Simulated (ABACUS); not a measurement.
CaP2Ru2:

```
CELL_PARAMETERS angstrom
-2.02330 2.02330 4.96367
2.02330 -2.02330 4.96367
2.02330 2.02330 -4.96367
ATOMIC_POSITIONS crystal
Ru 0.25000 0.75000 0.50000
Ru 0.75000 0.25000 0.50000
Ca 0.00000 0.00000 0.00000
P 0.36429 0.36429 0.00000
P 0.63571 0.63571 0.00000
```

The cell is a database's computed one.

```yaml
Program: ABACUS 3.10.1
Task: single point
Functional: PBE
Potentials_or_basis: PseudoDojo NC SR 0.4.1 PBE standard
Cutoff: 1143 eV
Density_cutoff: 4572 eV
Basis: plane waves
k_mesh: 9 × 9 × 9
Occupations: fermi-dirac, width 0.05 eV
Spin: no spin polarisation
```

On this cell: pressure 2.7 GPa; largest force 0.421 eV/Å; band gap on the k mesh none (metal or under the smearing width).

The same run follows on a disturbed copy (atoms moved at random, drawn with an rms of 0.05 Å):

```
CELL_PARAMETERS angstrom
-2.02330 2.02330 4.96367
2.02330 -2.02330 4.96367
2.02330 2.02330 -4.96367
ATOMIC_POSITIONS crystal
Ru 0.26417 0.75825 0.51393
Ru 0.76170 0.25351 0.51170
Ca 0.00976 0.00877 0.00963
P 0.36855 0.36645 0.00318
P 0.63343 0.63871 0.99338
```

**Question.** What does the disturbed cell give?

**Answer.** The energy (extrapolated to zero smearing) moves by +8.0 meV/atom; pressure 3.5 GPa; largest force 0.913 eV/Å; band gap on the k mesh none (metal or under the smearing width).

Forces on the atoms (eV/Å):
```
Ru  -0.231 -0.586 -0.053
Ru  -0.009 -0.323  0.088
Ca  -0.041 -0.032 -0.088
P    0.148  0.254  0.641
P    0.133  0.687 -0.587
```

Stress tensor (GPa, compression positive):
```
 4.03 -0.02  0.06
-0.02  3.78 -0.74
 0.06 -0.74  2.68
```

Of two timed runs behind this (PBE single point; inputs of 5 atoms), the shorter took 2.9 min of wall time and the longer 16 min, on 4 MPI ranks of Intel Xeon Platinum 8259CL (Skylake/Cascade Lake). Launch command: `OMP_NUM_THREADS=1 mpirun -np 4 abacus > log`. The hosts were shared with other jobs.
